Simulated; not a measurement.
All cells below were computed with PBEsol (plane-wave PAW, no spin polarisation, atoms fixed as given).

Question: Which of them gave these results: gap on the mesh 1.79 eV, pressure 0.8 GPa, largest force 0.00 eV/Å, largest positive Bader charge +1.64 e?
A.
BaAsPt (420 eV, 9×9×4 mesh on the cell that ran, as a rule the primitive one, gaussian 0.0404 eV)
```
Ba Pt As
1.0
     2.24235    3.88386    0.00000
    -2.24235    3.88386    0.00000
     0.00000    0.00000    8.79488
Ba Pt As
2 2 2
Direct
  0.00000 0.00000 0.00000
  0.00000 0.00000 0.50000
  0.33330 0.33340 0.25000
  0.66660 0.66670 0.75000
  0.33330 0.33340 0.75000
  0.66660 0.66670 0.25000
```
B.
K2OsCl4O2 (420 eV, 5×5×5 mesh on the cell that ran, as a rule the primitive one, fermi-dirac 0.1 eV)
```
K Os O Cl
1.0
    -3.51993    3.51993    4.40658
     3.51993   -3.51993    4.40658
     3.51993    3.51993   -4.40658
K Os O Cl
2 1 2 4
Direct
  0.75000 0.25000 0.50000
  0.25000 0.75000 0.50000
  0.00000 0.00000 0.00000
  0.19990 0.19990 0.00000
  0.80010 0.80010 0.00000
  0.24060 0.24060 0.48120
  0.24060 0.75940 0.00000
  0.75940 0.75940 0.51880
  0.75940 0.24060 0.00000
```
C.
MgSe (420 eV, 8×8×8 mesh on the cell that ran, as a rule the primitive one, methfessel-paxton 0.0144 eV)
Space group Fm-3m (No. 225). a = 5.428 Å, b = 5.428 Å, c = 5.428 Å, α = 90.00°, β = 90.00°, γ = 90.00°
| atom | site | symmetry | x | y | z |
| --- | --- | --- | --- | --- | --- |
| Mg | 4a | m-3m | 0.0000 | 0.0000 | 0.0000 |
| Se | 4b | m-3m | 0.5000 | 0.0000 | 0.0000 |

Answer: C. The others gave K2OsCl4O2: gap 1.51 eV, -1.7 GPa; BaAsPt: no gap, -3.1 GPa.

Origins: K2OsCl4O2, a database entry at a rescaled volume; MgSe, a known structure type with other elements, at an estimated volume; BaAsPt, a known structure type with other elements, at an estimated volume. Caveats for one or more cells: no spin-orbit coupling, which can shift this gap by tenths of an eV; many states at the Fermi level without spin polarisation, so a magnetic state may lie lower.

Cost: 3 timed runs behind this (inputs of 2 to 9 atoms) took 9.9 to 79 s of wall time each, on one thread (processor not recorded). The program was a development build.
